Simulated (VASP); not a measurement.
# CdIn2O4 (Fd-3m) in VASP: a series of runs, part 2 of 2

VASP 6.6.1.

**3. Band structure, LDA**

Input file INCAR:

```
SYSTEM = CdIn2O4
PREC     = Accurate       ! precision mode
ENCUT    = 520            ! plane-wave cutoff, eV
EDIFF    = 1E-6           ! SCF threshold, eV
ISMEAR   = 0              ! smearing method
SIGMA    = 0.03           ! smearing width, eV
LREAL    = .FALSE.        ! projectors in reciprocal space
LASPH    = .TRUE.         ! aspherical terms in the spheres
NELM     = 80             ! most SCF steps
ALGO     = Normal         ! electronic algorithm
ISIF     = 2              ! what is computed and relaxed
LWAVE    = .FALSE.        ! write WAVECAR
LCHARG   = .FALSE.        ! write CHGCAR
KPAR     = 4
```

Input file KPOINTS:

```
regular mesh
0
G
  6 6 6
  0 0 0
```

Input file POSCAR:

```
CdIn2O4                                 
1.0
    0.0000000000      4.6029269421      4.6029269421
    4.6029269421      0.0000000000      4.6029269421
    4.6029269421      4.6029269421      0.0000000000
  Cd              In              O             
     2     4     8
Direct
     0.0000000000000000    0.0000000000000000    0.0000000000000000
     0.2500000000000000    0.2500000000000000    0.2500000000000000
     0.6250000000000000    0.6250000000000000    0.6250000000000000
     0.1250000000000000    0.6250000000000000    0.6250000000000000
     0.6250000000000000    0.6250000000000000    0.1250000000000000
     0.6250000000000000    0.1250000000000000    0.6250000000000000
     0.8620871070017699    0.8620871070017699    0.8620871070017699
     0.8362613210053027    0.3879128929982301    0.3879128929982301
     0.8620871070017699    0.8620871070017699    0.4137386789946973
     0.3879128929982301    0.8362613210053027    0.3879128929982301
     0.4137386789946973    0.8620871070017699    0.8620871070017699
     0.3879128929982301    0.3879128929982301    0.3879128929982301
     0.8620871070017699    0.4137386789946973    0.8620871070017699
     0.3879128929982301    0.3879128929982301    0.8362613210053027
```

KPOINTS_OPT is that of step 2.

Potentials or basis: VASP PAW LDA potentials, release 64 (Cd, In_d, O).

Started as:

```sh
> cat potpaw_LDA.64/Cd/POTCAR potpaw_LDA.64/In_d/POTCAR potpaw_LDA.64/O/POTCAR > POTCAR
> mpirun -np 4 vasp_std > vasp.out
```

OUTCAR:

```text
SYSTEM = CdIn2O4
   PREC = Accurate
   ENCUT = 520
   EDIFF = 1E-6
   ISMEAR = 0
   LREAL = .FALSE.
   LASPH = .TRUE.
   NELM = 80
   ISIF = 2

 ion  position               nearest neighbor table
   1  0.000  0.000  0.000-   7 2.20   9 2.20  11 2.20  13 2.20   4 3.82   5 3.82   3 3.82   4 3.82
                             6 3.82   4 3.82   5 3.82   6 3.82   3 3.82   5 3.82   6 3.82   3 3.82
   2  0.250  0.250  0.250-  12 2.20  10 2.20   8 2.20  14 2.20   5 3.82   6 3.82   4 3.82   3 3.82
                             4 3.82   6 3.82   3 3.82   4 3.82   5 3.82   3 3.82   5 3.82   6 3.82
   3  0.625  0.625  0.625-   8 2.19   9 2.19  10 2.19  11 2.19  13 2.19  14 2.19   4 3.25   5 3.25
                             6 3.25   5 3.25   6 3.25   4 3.25   1 3.82   2 3.82   1 3.82   2 3.82
   4  0.125  0.625  0.625-   9 2.19  10 2.19  13 2.19  14 2.19   7 2.19  12 2.19   3 3.25   5 3.25
                             6 3.25   3 3.25   5 3.25   6 3.25   2 3.82   1 3.82   2 3.82   2 3.82
   5  0.625  0.625  0.125-   8 2.19  10 2.19  11 2.19  13 2.19  12 2.19   7 2.19   3 3.25   3 3.25
                             4 3.25   6 3.25   6 3.25   4 3.25   2 3.82   2 3.82   1 3.82   1 3.82
   6  0.625  0.125  0.625-   8 2.19   9 2.19  11 2.19  14 2.19  12 2.19   7 2.19   3 3.25   5 3.25
                             3 3.25   4 3.25   5 3.25   4 3.25   2 3.82   2 3.82   2 3.82   1 3.82
   7  0.862  0.862  0.862-   4 2.19   6 2.19   5 2.19   1 2.20
   8  0.836  0.388  0.388-   5 2.19   6 2.19   3 2.19   2 2.20
   9  0.862  0.862  0.414-   4 2.19   6 2.19   3 2.19   1 2.20
  10  0.388  0.836  0.388-   4 2.19   5 2.19   3 2.19   2 2.20
[... 1451 lines left out ...]
  Total       -5.4296591     -5.4296591     -5.4296591     -0.0000000      0.0000000      0.0000000
  in kB      -44.6016480    -44.6016480    -44.6016480     -0.0000000      0.0000000      0.0000000
  external PRESSURE =     -44.6016480 kB  Pullay stress =       0.0000000 kB

 VOLUME and BASIS-vectors are now :
 -----------------------------------------------------------------------------
  energy-cutoff  :      520.00
  volume of cell :      195.04
      direct lattice vectors                 reciprocal lattice vectors
     0.000000000  4.602926942  4.602926942    -0.108626534  0.108626534  0.108626534
     4.602926942  0.000000000  4.602926942     0.108626534 -0.108626534  0.108626534
     4.602926942  4.602926942  0.000000000     0.108626534  0.108626534 -0.108626534

 POSITION                                       TOTAL-FORCE (eV/Angst)
 -----------------------------------------------------------------------------------
      0.00000      0.00000      0.00000         0.000000     -0.000000      0.000000
      2.30146      2.30146      2.30146         0.000000     -0.000000     -0.000000
      5.75366      5.75366      5.75366         0.000000     -0.000000      0.000000
      5.75366      3.45220      3.45220         0.000000     -0.000000     -0.000000
      3.45220      3.45220      5.75366         0.000000     -0.000000      0.000000
      3.45220      5.75366      3.45220         0.000000     -0.000000      0.000000
      7.93625      7.93625      7.93625        -0.050346     -0.050346     -0.050346
      3.57107      5.63478      5.63478         0.050346     -0.050346     -0.050346
      5.87253      5.87253      7.93625         0.050346      0.050346     -0.050346
      5.63478      3.57107      5.63478        -0.050346      0.050346     -0.050346
      7.93625      5.87253      5.87253        -0.050346      0.050346      0.050346
      3.57107      3.57107      3.57107         0.050346      0.050346      0.050346
      5.87253      7.93625      5.87253         0.050346     -0.050346      0.050346
      5.63478      5.63478      3.57107        -0.050346     -0.050346      0.050346
 -----------------------------------------------------------------------------------
    total drift:                                0.000000      0.000000      0.000000

  FREE ENERGIE OF THE ION-ELECTRON SYSTEM (eV)
  ---------------------------------------------------
  free  energy   TOTEN  =       -82.6689415108 eV

  energy  without entropy=      -82.6689415108  energy(sigma->0) =      -82.66894151
```

OSZICAR:

```text
N       E                     dE             d eps       ncg     rms          rms(c)
DAV:   1     0.184874227990E+04    0.18487E+04   -0.58007E+04  2426   0.223E+03
DAV:   2     0.294188143381E+03   -0.15546E+04   -0.14889E+04  2488   0.660E+02
DAV:   3    -0.613884382184E+02   -0.35558E+03   -0.34392E+03  2572   0.279E+02
DAV:   4    -0.952649032117E+02   -0.33876E+02   -0.33455E+02  3224   0.924E+01
DAV:   5    -0.960843187203E+02   -0.81942E+00   -0.81534E+00  2992   0.157E+01    0.272E+01
DAV:   6    -0.828345320871E+02    0.13250E+02   -0.56583E+01  4280   0.640E+01    0.202E+01
DAV:   7    -0.829301328281E+02   -0.95601E-01   -0.64880E+00  2784   0.140E+01    0.774E+00
DAV:   8    -0.827389489106E+02    0.19118E+00   -0.89598E-01  3736   0.516E+00    0.437E+00
DAV:   9    -0.826768359353E+02    0.62113E-01   -0.21174E-01  3776   0.392E+00    0.751E-01
DAV:  10    -0.826685169188E+02    0.83190E-02   -0.57925E-02  3216   0.190E+00    0.325E-01
[... 125 further cycles ...]
DAV:   1     0.298745061767E+05   -0.14205E+05     1544
DAV:   2     0.150259244131E+05   -0.14849E+05     1528
DAV:   3     0.116832745478E+05   -0.33426E+04     1588
DAV:   4     0.113774720522E+05   -0.30580E+03     1944
DAV:   5     0.113688208949E+05   -0.86512E+01     1816
DAV:   6     0.113683539934E+05   -0.46690E+00     2072
DAV:   7     0.113683398255E+05   -0.14168E-01     2200
DAV:   8     0.113683395629E+05   -0.26264E-03     2128
DAV:   9     0.113683395549E+05   -0.79836E-05     1840
DAV:  10     0.113683395546E+05   -0.26191E-06     1176
```

Wall time 5.9 min (4 MPI ranks of Intel Xeon 6975P-C (Granite Rapids), shared host); peak memory 0.48 GiB.

Results:

```yaml
Free_energy: -82.6689 eV
Pressure: -4.5 GPa
Largest_force: 0.087 eV/Å
Band_gap_on_the_k_mesh: 0.94 eV, indirect (least direct gap 1.00 eV)
Band_gap_along_the_path: 0.94 eV, indirect (least direct gap 1.00 eV)
```

Forces in eV/Å, atoms in the order of the input:
```
Cd   0.000  0.000  0.000
Cd   0.000  0.000  0.000
In   0.000  0.000  0.000
In   0.000  0.000  0.000
In   0.000  0.000  0.000
In   0.000  0.000  0.000
O   -0.050 -0.050 -0.050
O    0.050 -0.050 -0.050
O    0.050  0.050 -0.050
O   -0.050  0.050 -0.050
O   -0.050  0.050  0.050
O    0.050  0.050  0.050
O    0.050 -0.050  0.050
O   -0.050 -0.050  0.050
```

Levels at the corners of the path, in eV from the valence-band top:
| point | band 58 | band 59 | band 60 | band 61 | band 62 | band 63 | band 64 | band 65 | band 66 | band 67 |
| --- | --- | --- | --- | --- | --- | --- | --- | --- | --- | --- |
| Γ | -0.10 | -0.10 | -0.10 | -0.06 | -0.06 | 0.94 | 4.90 | 5.51 | 5.51 | 5.51 |
| X | -0.72 | -0.22 | -0.22 | -0.08 | -0.08 | 4.42 | 4.42 | 5.89 | 5.89 | 6.46 |
| X | -0.72 | -0.22 | -0.22 | -0.08 | -0.08 | 4.42 | 4.42 | 5.89 | 5.89 | 6.46 |
| W | -0.69 | -0.58 | -0.58 | -0.13 | -0.13 | 4.82 | 4.82 | 4.99 | 4.99 | 6.89 |
| W | -0.69 | -0.58 | -0.58 | -0.13 | -0.13 | 4.82 | 4.82 | 4.99 | 4.99 | 6.89 |
| K | -0.61 | -0.52 | -0.38 | -0.20 | -0.02 | 4.63 | 4.64 | 4.73 | 5.96 | 6.44 |
| K | -0.61 | -0.52 | -0.38 | -0.20 | -0.02 | 4.63 | 4.64 | 4.73 | 5.96 | 6.44 |
| Γ | -0.10 | -0.10 | -0.10 | -0.06 | -0.06 | 0.94 | 4.90 | 5.51 | 5.51 | 5.51 |
| Γ | -0.10 | -0.10 | -0.10 | -0.06 | -0.06 | 0.94 | 4.90 | 5.51 | 5.51 | 5.51 |
| L | -0.34 | -0.31 | -0.31 | 0.00 | 0.00 | 3.63 | 3.81 | 5.81 | 6.41 | 6.43 |
| L | -0.34 | -0.31 | -0.31 | 0.00 | 0.00 | 3.63 | 3.81 | 5.81 | 6.41 | 6.43 |
| U | -0.61 | -0.52 | -0.38 | -0.20 | -0.02 | 4.63 | 4.64 | 4.73 | 5.96 | 6.44 |
| U | -0.61 | -0.52 | -0.38 | -0.20 | -0.02 | 4.63 | 4.64 | 4.73 | 5.96 | 6.44 |
| W | -0.69 | -0.58 | -0.58 | -0.13 | -0.13 | 4.82 | 4.82 | 4.99 | 4.99 | 6.89 |
| W | -0.69 | -0.58 | -0.58 | -0.13 | -0.13 | 4.82 | 4.82 | 4.99 | 4.99 | 6.89 |
| L | -0.34 | -0.31 | -0.31 | 0.00 | 0.00 | 3.63 | 3.81 | 5.81 | 6.41 | 6.43 |
| L | -0.34 | -0.31 | -0.31 | 0.00 | 0.00 | 3.63 | 3.81 | 5.81 | 6.41 | 6.43 |
| K | -0.61 | -0.52 | -0.38 | -0.20 | -0.02 | 4.63 | 4.64 | 4.73 | 5.96 | 6.44 |
| U | -0.61 | -0.52 | -0.38 | -0.20 | -0.02 | 4.63 | 4.64 | 4.73 | 5.96 | 6.44 |
| X | -0.72 | -0.22 | -0.22 | -0.08 | -0.08 | 4.42 | 4.42 | 5.89 | 5.89 | 6.46 |

Caveat: spin-orbit coupling is left out, which moves the levels of the heavy elements. Expect the measured gap to be larger: semilocal functionals such as LDA lack the derivative discontinuity.
